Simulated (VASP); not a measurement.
Here is a VASP 6.6.1 calculation.

File INCAR:

```
SYSTEM = NaGa4
PREC = Accurate
ENCUT = 520
EDIFF = 1E-6
ISMEAR = 0
SIGMA = 0.1
LREAL = .False.
LASPH = .True.
NELM = 100
ALGO = Fast
ISIF = 2
LWAVE = .False.
LCHARG = .False.
GGA = PE
NBANDS = 38
```

The input KPOINTS:

```
regular mesh
0
Gamma
  6 6 6
  0 0 0
```

POSCAR

```
NaGa4
1.0
   -2.0966280000      2.0966280000      5.5636170000
    2.0966280000     -2.0966280000      5.5636170000
    2.0966280000      2.0966280000     -5.5636170000
Na Ga
1 4
Direct
    0.0000000000      0.0000000000      0.0000000000
    0.7500000000      0.2500000000      0.5000000000
    0.3893330000      0.3893330000      0.0000000000
    0.6106670000      0.6106670000      0.0000000000
    0.2500000000      0.7500000000      0.5000000000
```

Potentials or basis: VASP PAW PBE potentials, release 64 (Na_pv, Ga_d).

Run with:

```console
$ cat potpaw_PBE.64/Na_pv/POTCAR potpaw_PBE.64/Ga_d/POTCAR > POTCAR
$ mpirun -np 1 vasp_std > vasp.out
```

Question: What does it give for the band gap on the k mesh?

Answer: None (metal or under the smearing width).

Question: What does it give for the largest force?

Answer: 0.131 eV/Å.

Question: Predict the pressure.

Answer: 2.9 GPa.

Stress tensor (GPa, compression positive):
```
3.17 0.00 0.00
0.00 3.17 0.00
0.00 0.00 2.48
```

Cost: the PBE single point behind this (5 atoms in its input) took 2.1 min on one MPI rank of AMD EPYC 9R45 (Zen 5). The host was shared with other jobs.
